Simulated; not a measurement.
# ScSi2 (P6/mmm): further runs, part 2 of 2

Earlier steps stand in the parts before.

## Step 4: Elastic constants, r2SCAN (volume scaled by 1.04)

The input, input.yaml:

```yaml
crystal:
  lattice: { a: 3.70816342, b: 3.70816342, c: 3.92092689, alpha: 90.0, beta: 90.0, gamma: 120.0 }
  space_group: 191
  reduce_to_primitive: true
  atoms:
    - { symbol: Sc, wyckoff: "1a", position: [0.0, 0.0, 0.0] }
    - { symbol: Si, wyckoff: "2d", position: [0.6666666667, 0.3333333333, 0.5] }
hamiltonian:
  xc: r2scan
  pseudopotentials: { kind: paw, level: accurate }
kpoints:
  mp_grid: { grid: [7, 7, 6] }
scf:
  occupations: { method: methfessel_paxton, width: 0.1 }
output:
  forces: true
  stress: true
elastic:
  mode: relaxed_ion
  stencil: two_point
```

Potentials or basis: built-in PAW earlier set.

On the command line:

```
$ dft run input.yaml --threads 2 --pin off --max-ram 5120MiB --backend cpu --events-out ev --progress --plain --runs-dir out
```

Log:

```text
Warning: RAYON_NUM_THREADS=2 ignored (pool sized by the plan → 2); use --threads N
crystal.space_group: 191 is read as P6/mmm: the typed cell holds Sc1Si2 (Sc 1a, Si 2d). Least distances (Å): Sc–Sc 3.708, Sc–Si 2.903, Si–Si 2.141
crystal.space_group generates its sites in this order, which a site index counts, at these fractional coordinates of the primitive cell where crystal.reduce_to_primitive is true, and else of the cell that is read (crystal.supercell repeats the list replica by replica, and crystal.defects acts on that): 0: Sc [0.000000, 0.000000, 0.000000]; 1: Si [0.666667, 0.333333, 0.500000]; 2: Si [0.333333, 0.666667, 0.500000];
Engine: dft, aarch64-unknown-linux-gnu
Pseudopotentials: kind: paw, level: accurate
Pseudopotential: Sc, paw, valence charge 11, recommended cutoff 920 eV (high), Sc.paw
Pseudopotential: Si, paw, valence charge 4, recommended cutoff 420 eV (normal), Si.paw#accurate
Functional definition: r2SCAN
  parameter k0 = 0.174
  parameter k1 = 0.065
  parameter a1 = 4.9479
  exchange = r2scan_x(k0 = k0, k1 = k1, a1 = a1)
  correlation = r2scan_c
Crystal: 3 atoms, lattice volume = 46.691 Å³
Basis set: ecut = 920 eV, 2953 PW (Γ), exchange–correlation on 160×160×160 points (64 copies of the dense FFT grid, shifted against one another)
Bands: 14, of which v1, the nominal top of the filled ones, is band 10 counted from 1 (9 counted from 0)
Symmetry: 24 space group operations
[... 222 lines left out ...]
  k-point 31: bands = ["-39.7453", "-17.4850", "-17.4793", "-17.4526", "1.2689", "2.7529", "5.5309", "7.6715", "8.6581", "13.4494", "14.4214", "14.7360", "15.1567", "15.2116"]
--- Elastic constants: 3 strain directions × 2 members + reference (group order 24) ---
  dense FFT box of the reference and of every strained cell: 40×40×40
  strains applied: 11, 33, 23; error gains: componentwise 1.00 (the most a stress slope's error grows in a printed constant), spectral 1.41 (1 for all six strains in a standard setting)
  C = ∂σ_k/∂η_j (tension-positive GPa; Voigt order 11 22 33 23 13 12):
       331.129    260.857     67.411     -0.000     -0.000      0.000
       260.857    331.129     67.411     -0.000      0.000      0.000
        37.424     37.424    184.912     -0.000     -0.000     -0.000
         0.000      0.000      0.000     53.549      0.000     -0.000
        -0.000      0.000      0.000     -0.000     53.549      0.000
         0.000      0.000      0.000      0.000      0.000     35.136
  reference stress σ⁰ (GPa):    -26.787    -26.787      3.196     -0.000      0.000      0.000
  C* (energy form; C + prestress term) asymmetry max|C*_kj − C*_jk| = 3.472e-3 GPa — a small one proves nothing (zero by symmetry where the batch's group is 432, −43m or m−3m); a large one is finite-difference/SCF noise where every solve meets its electron count
  moduli (Voigt/Reuss/Hill, GPa): K = 175.39/138.23/156.81   G = 60.55/47.90/54.22   E = 145.85   ν = 0.345
  mechanically stable: yes (min eigenvalue of sym C = 35.14 GPa)
  strain η (Voigt 11):  stress-route row diagonal C_11 = 331.13 GPa, energy-path curvature d²(F+E_count+ΔE)/dδ²/Ω₀ = 331.00 GPa
         δ    σ_11 (GPa)             F (eV)   n_scf  n_hpsi   n_pw
    -2.000e-3     -27.4533       -3419.3719310       2    9316   2970   relax 4 steps, max|allowed force component| 2.91e-6 eV/Å
     2.000e-3     -26.1288       -3419.4031581       2    9450   2981   relax 3 steps, max|allowed force component| 3.97e-6 eV/Å
  strain η (Voigt 33):  stress-route row diagonal C_33 = 184.91 GPa, energy-path curvature d²(F+E_count+ΔE)/dδ²/Ω₀ = 184.90 GPa
         δ    σ_33 (GPa)             F (eV)   n_scf  n_hpsi   n_pw
    -2.000e-3       2.8233       -3419.3894925       8    9209   2968   relax 0 steps, max|allowed force component| 7.86e-17 eV/Å
     2.000e-3       3.5629       -3419.3857675       6    7778   2978   relax 0 steps, max|allowed force component| 1.77e-16 eV/Å
  strain η (Voigt 23):  stress-route row diagonal C_44 = 53.55 GPa, energy-path curvature d²(F+E_count+ΔE)/dδ²/Ω₀ = 59.45 GPa
         δ    σ_23 (GPa)             F (eV)   n_scf  n_hpsi   n_pw
    -2.000e-3      -0.1071       -3419.3877029       2   12853   2976   relax 1 steps, max|allowed force component| 4.96e-5 eV/Å
     2.000e-3       0.1071       -3419.3877029       2   12850   2976   relax 1 steps, max|allowed force component| 4.96e-5 eV/Å
```

elastic_members.tsv:

```text
[... 14 lines left out ...]
3	2.0000000000e-3	-2.6787130701e1	-2.6788275134e1	3.1950505901e0	1.0709870216e-1	2.3624470992e-15	-9.7949138843e-15	-3.4193877029e3	-3.4193876049e3	2	12850	2976	1	4.9581936479e-5	0.0000000000e0	-5.6563257939e-3	-5.6548664644e-3	-5.6134328842e-3	-1.2918440121e-6	-1.2086639780e-19	-5.5768180036e-19	1.4478905961e-6	0.0000000000e0
```

Wall time 94 s (2 threads of Arm Neoverse V2, shared host); peak memory 0.79 GiB.

What came out:

```yaml
Free_energy: -3419.3877 eV
Pressure: 16.8 GPa
Band_gap_on_the_k_mesh: none (metal or under the smearing width)
Voigt_bulk_modulus: 175 GPa
```

Levels at points of the mesh, in eV from the Fermi level:
```csv
k point,band 7,band 8,band 9,band 10,band 11,band 12
"(0.00, 0.00, 0.00)",-3.71,-3.71,-2.06,0.95,0.95,1.02
"(0.00, 0.00, -0.50)",-2.89,-2.89,-1.18,-1.18,0.36,0.36
```

Elastic tensor in Voigt notation (GPa, in the Cartesian axes of the cell as first typed):
```
331 261  67   0   0   0
261 331  67   0   0   0
 37  37 185   0   0   0
  0   0   0  54   0   0
  0   0   0   0  54   0
  0   0   0   0   0  35
```

Caveat: the cell is more than 3 GPa from zero pressure, which shifts response properties; elastic constants of metals need much finer meshes, so these are rough; the PAW data sets come from PBE, with cores solved anew for the run's functional, which leaves a small shift of forces and pressure.

## Step 5: Density of states, B3LYP5+D4

The input, input.yaml:

```yaml
crystal:
  lattice: { a: 3.66, b: 3.66, c: 3.87, alpha: 90.0, beta: 90.0, gamma: 120.0 }
  space_group: 191
  reduce_to_primitive: true
  atoms:
    - { symbol: Sc, wyckoff: "1a", position: [0.0, 0.0, 0.0] }
    - { symbol: Si, wyckoff: "2d", position: [0.6666666667, 0.3333333333, 0.5] }
hamiltonian:
  xc: b3lyp5
  pseudopotentials: { kind: paw, source: dft }
  dispersion: d4
kpoints:
  mp_grid: { grid: [5, 5, 5] }
scf:
  occupations: { method: cold, width: 0.05 }
  n_extra_bands: 7
output:
  forces: true
  stress: true
  eigenvalues: true
  dos: { projected: false, de: 0.05 }
```

On the command line:

```
$ dft run input.yaml --threads 2 --pin off --max-ram 5120MiB --backend cpu --events-out ev --progress --plain --runs-dir out
```

Wall time 20 s (2 threads of Arm Neoverse V2, shared host); peak memory 1.4 GiB.

It converged, with:

| Item | Value |
| --- | --- |
| Free energy | -3417.6902 eV |
| Pressure | 19.3 GPa |
| Band gap on the k mesh | none (metal or under the smearing width) |
| Density of states at the Fermi level | 1.17 states/eV per cell |

Stress tensor (GPa, compression positive):
```
30.00  0.00  0.00
 0.00 30.00  0.00
 0.00  0.00 -2.17
```

Levels at points of the mesh, in eV from the Fermi level:
```tsv
k point	band 5	band 6	band 7	band 8	band 9	band 10	band 11	band 12	band 13	band 14
(0.00, 0.00, 0.00)	-15.73	-4.49	-4.34	-4.34	-2.53	1.53	1.53	1.54	2.23	2.23
```

States per cell in windows of 1 eV (zero at the Fermi level; states under -8 eV left out):
```csv
from (eV),total
-8.0,0.73
-7.0,1.29
-6.0,1.17
-5.0,1.28
-4.0,0.66
-3.0,0.89
-2.0,0.44
-1.0,0.89
0.0,1.19
1.0,1.57
2.0,3.23
3.0,2.76
4.0,2.53
5.0,1.50
6.0,1.38
7.0,0.80
```

Caveat: the k mesh is coarse (spacing up to 0.40 Å⁻¹), so the values aren't converged, least of all with exact exchange; so large a pressure means that the cell lies far from this level's equilibrium, or that cutoff or potentials fall short; pairwise dispersion overbinds metals, which lowers pressure and volume; the PAW data sets come from PBE, with cores solved anew for the run's functional, which leaves a small shift of forces and pressure; the thresholds are loose for stress.

## Step 6: Projected density of states, rPW86-PBE+D4

The input, input.yaml:

```yaml
crystal:
  lattice: { a: 3.66, b: 3.66, c: 3.87, alpha: 90.0, beta: 90.0, gamma: 120.0 }
  space_group: 191
  reduce_to_primitive: true
  atoms:
    - { symbol: Sc, wyckoff: "1a", position: [0.0, 0.0, 0.0] }
    - { symbol: Si, wyckoff: "2d", position: [0.6666666667, 0.3333333333, 0.5] }
hamiltonian:
  xc: { exchange: rpw86, correlation: pbe }
  pseudopotentials: { kind: paw }
  dispersion: d4
kpoints:
  mp_grid: { grid: [8, 8, 7] }
scf:
  occupations: { method: fermi_dirac, width: 0.15 }
  n_extra_bands: 7
output:
  forces: true
  stress: true
  eigenvalues: true
  dos: { projected: true, de: 0.05, nscf_kmesh: { grid: [12, 12, 11] } }
```

Potentials or basis: built-in PAW.

On the command line:

```
$ dft run input.yaml --threads 2 --pin off --max-ram 5120MiB --backend cpu --events-out ev --progress --plain --runs-dir out
```

Log:

```text
Warning: RAYON_NUM_THREADS=2 ignored (pool sized by the plan → 2); use --threads N
crystal.space_group: 191 is read as P6/mmm: the typed cell holds Sc1Si2 (Sc 1a, Si 2d). Least distances (Å): Sc–Sc 3.660, Sc–Si 2.865, Si–Si 2.113
crystal.space_group generates its sites in this order, which a site index counts, at these fractional coordinates of the primitive cell where crystal.reduce_to_primitive is true, and else of the cell that is read (crystal.supercell repeats the list replica by replica, and crystal.defects acts on that): 0: Sc [0.000000, 0.000000, 0.000000]; 1: Si [0.666667, 0.333333, 0.500000]; 2: Si [0.333333, 0.666667, 0.500000];
scf.n_extra_bands = 7 over 10 filled bands (N_el = 19.0): the run solves 17 bands
Engine: dft, aarch64-unknown-linux-gnu
Pseudopotentials: kind: paw
Pseudopotential: Sc, paw, valence charge 11, recommended cutoff 420 eV (normal), Sc.paw
Pseudopotential: Si, paw, valence charge 4, recommended cutoff 420 eV (normal), Si.paw
Functional definition: unnamed
  exchange = rpw86_x
  correlation = pbe_c
[... 48 lines left out ...]
  E_smearing   = -0.113046  (= −TS)
  E_closure    = 0.000000  (closes the sum)
  Σ components = -3452.561125   (vs F -3452.561125, Δ=0.00e0)
--- Forces (eV/Å), atoms counted from 1 ---
  atom   1  Sc     0.00000000    -0.00000000     0.00000000
  atom   2  Si     0.00000000    -0.00000000     0.00000000
  atom   3  Si    -0.00000000     0.00000000    -0.00000000
  max |Σ_I F_I| component: 1.39e-17 eV/Å
--- Stress (GPa, compression-positive) ---
       33.896582      -0.000000      -0.000000
       -0.000000      33.896582      -0.000000
       -0.000000      -0.000000      -1.683132
  P = ⅓ Tr σ = 22.0367 GPa (220.367 kbar)
--- Band table (eV; the first three rows and the last of 40) ---
  k-point 0: bands = ["-36.9779", "-15.6432", "-15.5715", "-15.5715", "-1.1765", "9.1278", "9.2251", "9.2251", "10.6920", "13.7931", "13.7931", "13.8133", "14.3242", "14.3242", "15.3202", "15.3202", "16.7508"]
  k-point 1: bands = ["-36.9773", "-15.6570", "-15.5704", "-15.5704", "-1.0375", "7.9500", "9.3454", "9.3454", "11.8101", "12.8610", "12.8610", "13.9783", "14.8465", "14.8465", "15.5499", "15.5499", "17.4136"]
  k-point 2: bands = ["-36.9760", "-15.6878", "-15.5681", "-15.5681", "-0.6893", "6.4797", "9.6666", "9.6666", "12.0599", "12.0599", "13.2069", "13.8922", "13.8922", "14.4488", "17.1793", "17.1793", "18.2197"]
  k-point 39: bands = ["-36.9638", "-15.6743", "-15.6627", "-15.6310", "2.4070", "3.3747", "6.3632", "8.8023", "9.2141", "13.9173", "14.8822", "15.1220", "15.4197", "15.7402", "15.9294", "16.7607", "19.3087"]
```

dos.tsv:

```text
# E-E_F[eV]	g_bin_mean(E)[states/eV]	N(E)
# format = dft-dos/2
# fermi_ev = 12.710650
# fermi_mp_grid = 12 12 11
# fermi_mp_shift = 0 0 0
# nscf_kmesh_grid = 12 12 11
# nscf_kmesh_shift = 0 0 0
# tetrahedron_fermi_ev = 12.694149
# g_bin_mean(E): the states in a bin one row spacing wide, centred on E, divided by that spacing. States that the method places at a single energy (under output.dos.method: tetrahedron, those of a tetrahedron whose four corners have one energy) are counted whole in the row whose bin holds that energy (on the edge of two bins, in the lower row). The sum of g_bin_mean over a run of rows, times the row spacing, is the number of states from half a spacing under the first of them to half a spacing over the last (a plain sum, not the trapezoid rule).
-50.188532	0.000000e0	0.000000e0
-50.138532	0.000000e0	0.000000e0
-50.088532	0.000000e0	0.000000e0
-50.038532	0.000000e0	0.000000e0
-49.988532	0.000000e0	0.000000e0
-49.938532	0.000000e0	0.000000e0
[... 1169 lines left out ...]
8.561468	0.000000e0	3.400000e1
8.611468	0.000000e0	3.400000e1
```

Wall time 2.2 s (2 threads of Arm Neoverse V2, shared host); peak memory 0.32 GiB.

What came out:

```yaml
Free_energy: -3452.5611 eV
Pressure: 22.0 GPa
Band_gap_on_the_k_mesh: none (metal or under the smearing width)
Density_of_states_at_the_Fermi_level: 1.76 states/eV per cell
```

Stress tensor (GPa, compression positive):
```
33.90  0.00  0.00
 0.00 33.90  0.00
 0.00  0.00 -1.68
```

States per cell in windows of 0.5 eV (zero at the Fermi level; states under -8 eV left out):
```tsv
from (eV)	total	Sc 3d	Si 3p	Si 3s	Sc 4s
-8.0	0.20	0.02	0.11	0.07	0.00
-7.5	0.19	0.02	0.12	0.05	0.00
-7.0	0.32	0.02	0.23	0.05	0.02
-6.5	0.42	0.03	0.32	0.04	0.02
-6.0	0.54	0.04	0.43	0.04	0.02
-5.5	0.60	0.06	0.47	0.03	0.02
-5.0	0.77	0.07	0.64	0.03	0.02
-4.5	0.73	0.08	0.61	0.01	0.02
-4.0	0.69	0.11	0.55	0.01	0.01
-3.5	0.67	0.18	0.46	0.00	0.01
-3.0	0.36	0.14	0.20	0.00	0.01
-2.5	0.43	0.21	0.17	0.02	0.00
-2.0	0.51	0.28	0.17	0.02	0.01
-1.5	0.42	0.25	0.12	0.01	0.01
-1.0	0.29	0.14	0.09	0.03	0.01
-0.5	0.80	0.33	0.28	0.11	0.02
0.0	0.73	0.35	0.22	0.07	0.02
0.5	0.73	0.42	0.16	0.06	0.02
1.0	1.19	0.75	0.16	0.06	0.10
1.5	1.55	1.01	0.17	0.09	0.11
2.0	1.68	1.23	0.15	0.09	0.08
2.5	1.83	1.25	0.22	0.13	0.10
3.0	1.48	0.81	0.26	0.17	0.08
3.5	1.03	0.41	0.23	0.12	0.06
4.0	1.06	0.34	0.29	0.09	0.05
4.5	0.86	0.23	0.28	0.08	0.05
5.0	0.96	0.24	0.29	0.06	0.06
5.5	0.67	0.16	0.22	0.06	0.04
6.0	0.72	0.14	0.22	0.09	0.03
6.5	0.29	0.04	0.08	0.04	0.03
7.0	0.20	0.02	0.05	0.02	0.02
7.5	0.09	0.01	0.03	0.01	0.01
```

Caveat: so large a pressure means that the cell lies far from this level's equilibrium, or that cutoff or potentials fall short; pairwise dispersion overbinds metals, which lowers pressure and volume; the PAW data sets come from PBE, with cores solved anew for the run's functional, which leaves a small shift of forces and pressure.

## Step 7: Summary

| task | level | potentials or basis | cell | k mesh | cutoff (eV) | smearing | atoms under strain | other keys | mesh quality | gap on the mesh (eV) | pressure (GPa) |
| --- | --- | --- | --- | --- | --- | --- | --- | --- | --- | --- | --- |
| projected density of states | rPW86-PBE+D4 | built-in PAW | as given | 8 × 8 × 7 | 420 | fermi-dirac 0.15 eV | - | - | not flagged | none | 22.0 |
| phonons | LDA+D3(BJ)-ATM | PseudoDojo standard (PBEsol files) | as given | 6 × 6 × 5 | 1061 | methfessel-paxton 0.1 eV | - | scf.lower_state_search = full | not flagged | none | - |
| elastic constants | r2SCAN | built-in PAW earlier set | volume scaled by 1.04 | 7 × 7 × 6 | 920 | methfessel-paxton 0.1 eV | relaxed | - | not flagged | none | 16.8 |
| density of states | B3LYP5+D4 | built-in PAW earlier set | as given | 5 × 5 × 5 | 610 | cold 0.05 eV | - | - | coarse | none | 19.3 |

Alike in all rows: no spin polarisation.

Caveats: some runs use coarse meshes; pairwise dispersion overbinds metals, which lowers pressure and volume (some runs); the PAW data sets come from PBE, with cores solved anew for the run's functional, which leaves a small shift of forces and pressure (some runs); so large a pressure means that the cell lies far from this level's equilibrium, or that cutoff or potentials fall short (some runs); some modes are imaginary (some runs); the potentials were made for another functional, which shifts forces and pressure (some runs); the dispersion damping was fitted for another functional or another form of the correction (some runs); the cell is more than 3 GPa from zero pressure, which shifts response properties (some runs).

Absolute energies hang on the potentials; compare differences alone.
